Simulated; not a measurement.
Input and command of a plane-wave DFT calculation:

```yaml
crystal:
  lattice:
    - [8.2576754577, 0.0, 8.2576754577]
    - [8.2576754577, 8.2576754577, 0.0]
    - [0.0, 8.2576754577, 8.2576754577]
  atoms:
    - { symbol: Ga, position: [0.3209828741, 0.3263841583, 0.0312196004] }
    - { symbol: Ga, position: [0.3312876993, 0.6663735487, 0.0012850719] }
    - { symbol: Ga, position: [0.3312776543, 0.0015272544, 0.0012593211] }
    - { symbol: Ga, position: [0.6659233062, 0.3317450302, 0.0013003373] }
    - { symbol: Ga, position: [0.6665207033, 0.6670273849, -0.0001408191] }
    - { symbol: Ga, position: [0.665951633, 0.0015260522, 0.0012488269] }
    - { symbol: Ga, position: [0.0010445626, 0.3317551637, 0.0012784892] }
    - { symbol: Ga, position: [0.0010522977, 0.6664009409, 0.0012611775] }
    - { symbol: Ga, position: [-0.0001155457, 0.0002947881, 3.7679e-06] }
    - { symbol: Ga, position: [0.3222326531, 0.3228683913, 0.3220495871] }
    - { symbol: Ga, position: [0.3325104025, 0.6674986918, 0.3328947869] }
    - { symbol: Ga, position: [0.3205699316, 0.0351491311, 0.3221433699] }
    - { symbol: Ga, position: [0.6669840937, 0.3330407657, 0.3328994313] }
    - { symbol: Ga, position: [0.6670092464, 0.6675062696, 0.3328957153] }
    - { symbol: Ga, position: [0.6659634944, 0.0015104628, 0.3315279402] }
    - { symbol: Ga, position: [0.0338210443, 0.3214678679, 0.3242331923] }
    - { symbol: Ga, position: [0.0010537239, 0.6663949751, 0.3315434419] }
    - { symbol: Ga, position: [0.001026006, 0.0014914873, 0.3315460018] }
    - { symbol: Ga, position: [0.3325121699, 0.3330234946, 0.6673998934] }
    - { symbol: Ga, position: [0.332508691, 0.6675025734, 0.6674068241] }
    - { symbol: Ga, position: [0.3313104391, 0.0015170152, 0.6661567955] }
    - { symbol: Ga, position: [0.6669796537, 0.333030936, 0.6674011266] }
    - { symbol: Ga, position: [0.6665111017, 0.6670134602, 0.6668729042] }
    - { symbol: Ga, position: [0.6665186733, 7.37505e-05, 0.6668437944] }
    - { symbol: Ga, position: [0.0010576972, 0.331762324, 0.666152262] }
    - { symbol: Ga, position: [-0.0004416504, 0.6670252658, 0.6668542384] }
    - { symbol: Ga, position: [0.0010191466, 0.0015126896, 0.6661525332] }
    - { symbol: C, position: [0.2477059082, 0.2500850061, 0.2526771873] }
    - { symbol: P, position: [0.2507413866, 0.5781846144, 0.2510570004] }
    - { symbol: P, position: [0.2507354797, 0.9204029921, 0.2510761788] }
    - { symbol: P, position: [0.5776608849, 0.2512671704, 0.2510776885] }
    - { symbol: P, position: [0.583105188, 0.583669832, 0.2500114923] }
    - { symbol: P, position: [0.5777028847, 0.9204402749, 0.2510672994] }
    - { symbol: P, position: [0.9198467954, 0.2512471682, 0.2510821471] }
    - { symbol: P, position: [0.9199024509, 0.5782519015, 0.2510603253] }
    - { symbol: P, position: [0.916384503, 0.9168999556, 0.2502584012] }
    - { symbol: P, position: [0.2507325289, 0.2512315451, 0.5780624953] }
    - { symbol: P, position: [0.249708188, 0.5836189432, 0.5835042381] }
    - { symbol: P, position: [0.2507138351, 0.9204085672, 0.5781000144] }
    - { symbol: P, position: [0.5830951264, 0.250211072, 0.5835007793] }
    - { symbol: P, position: [0.5830931045, 0.5836378985, 0.5835124655] }
    - { symbol: P, position: [0.5826418964, 0.9174213533, 0.5829585745] }
    - { symbol: P, position: [0.919850612, 0.2512512276, 0.578090476] }
    - { symbol: P, position: [0.9169111255, 0.5831400124, 0.5829633809] }
    - { symbol: P, position: [0.9169086522, 0.9174211659, 0.5829707572] }
    - { symbol: P, position: [0.2507209196, 0.2512422856, 0.9203222469] }
    - { symbol: P, position: [0.2507303776, 0.5781544348, 0.9203372736] }
    - { symbol: P, position: [0.2499996642, 0.9168502929, 0.9167171575] }
    - { symbol: P, position: [0.5776217639, 0.2512599057, 0.9203368042] }
    - { symbol: P, position: [0.5826210413, 0.5831297033, 0.9172695808] }
    - { symbol: P, position: [0.5826302086, 0.9174147356, 0.9172709056] }
    - { symbol: P, position: [0.9163524433, 0.2504769275, 0.9167255572] }
    - { symbol: P, position: [0.9169140744, 0.5831375238, 0.9172675656] }
    - { symbol: P, position: [0.9163734239, 0.9168850493, 0.9167207153] }
  host:
    lattice:
      - [0.0, 2.7525584859, 2.7525584859]
      - [2.7525584859, 0.0, 2.7525584859]
      - [2.7525584859, 2.7525584859, 0.0]
    atoms:
      - { symbol: Ga, position: [0.0, 0.0, 0.0] }
      - { symbol: P, position: [0.75, 0.75, 0.75] }
total_charge: -1
basis:
  ecutwfc: 420
  xc_grid: 2
kpoints:
  mp_grid: { grid: [2, 2, 2], shift: [0.0, 0.0, 0.0] }
hamiltonian:
  xc: pbe
scf:
  occupations: { method: gaussian, width: 0.01 }
output:
  forces: true
  stress: false
  eigenvalues: true
  charged_corrections:
    defect_position: [0.25, 0.25, 0.25]
    epsilon: [[12.8536, 0.0, 0.0], [0.0, 12.8536, 0.0], [0.0, 0.0, 12.8536]]
  write_density: true
  write_potential: true
  elf: true
  volumetric_format: npy
relax:
  adjacent_minimum: "off"
  f_tol: 0.025
  max_steps: 45
```

```bash
dft run input.yaml --threads 8 --pin off --max-ram 20480MiB --backend cpu --events-out ev --progress --plain --runs-dir out
```

Processor: Intel(R) Xeon(R) Processor @ 2.50GHz (Skylake/Cascade Lake), 8 threads, on a host shared with other jobs.

Problem. How long does it run, and how much memory does it take?

Solution. About 4 min on 8 threads of Intel(R) Xeon(R) Processor @ 2.50GHz (Skylake/Cascade Lake), on a shared host, peak memory 11 GiB. It solves 297 bands at 8 k points (the mesh reduced by the symmetry that the task leaves, which can be less than the crystal's) with about 22123 plane waves, in 19 SCF iterations over 4 ionic steps.
